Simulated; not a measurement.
A run of the program is set up as follows.

File input.yaml:

```yaml
crystal:
  lattice:
    - [1.9998985427, 1.154641962, 3.1223286876]
    - [-1.9998985427, 1.154641962, 3.1223286876]
    - [0.0, -2.309283924, 3.1223286876]
  atoms:
    - { symbol: Bi, position: [0.007272, 0.007272, 0.007272] }
    - { symbol: O, position: [0.267728, 0.267728, 0.267728] }
hamiltonian:
  xc: pbe
  pseudopotentials: { kind: paw }
kpoints:
  mp_grid: { grid: [8, 8, 8] }
scf:
  occupations: { method: fermi_dirac, width: 0.05 }
output:
  forces: true
  stress: true
  eigenvalues: true
relax:
  f_tol: 0.01
  max_steps: 40
  cell: { stress_tol: 0.05, p_target: 10.0 }
```

Potentials or basis: built-in PAW.

Launch:

```bash
$ dft run input.yaml --threads 2 --pin off --max-ram 5632MiB --backend cpu --events-out ev --progress --plain --runs-dir out
```

Q: Estimate the relaxed volume.

A: 16.60 Å³/atom.

Q: Predict the band gap on the k mesh.

A: None (metal or under the smearing width).

Final structure:
```cif
data_structure
_symmetry_space_group_name_H-M 'P 1'
_symmetry_Int_Tables_number 1
_cell_length_a 3.5437
_cell_length_b 3.5437
_cell_length_c 3.5437
_cell_angle_alpha 62.483
_cell_angle_beta 62.483
_cell_angle_gamma 62.483
_cell_volume 33.21
loop_
_atom_site_label
_atom_site_type_symbol
_atom_site_fract_x
_atom_site_fract_y
_atom_site_fract_z
_atom_site_occupancy
Bi1 Bi 0.88750 0.88750 0.88750 1
O1 O 0.38750 0.38750 0.38750 1
```

Caveat: the volume moved by over 15 %; the pressure holds a Pulay correction of +0.4 GPa for the finite cutoff; spin-orbit coupling is left out, which moves the levels of the heavy elements; an odd number of electrons without spin polarisation forces a metal; a magnetic or distorted state may lie lower.

Run time: the PBE cell relaxation behind this (2 atoms in its input) took 41 s of wall time on 2 threads of Arm Neoverse V2, with a peak memory of 0.36 GiB. The host was shared, and the program was a development build.
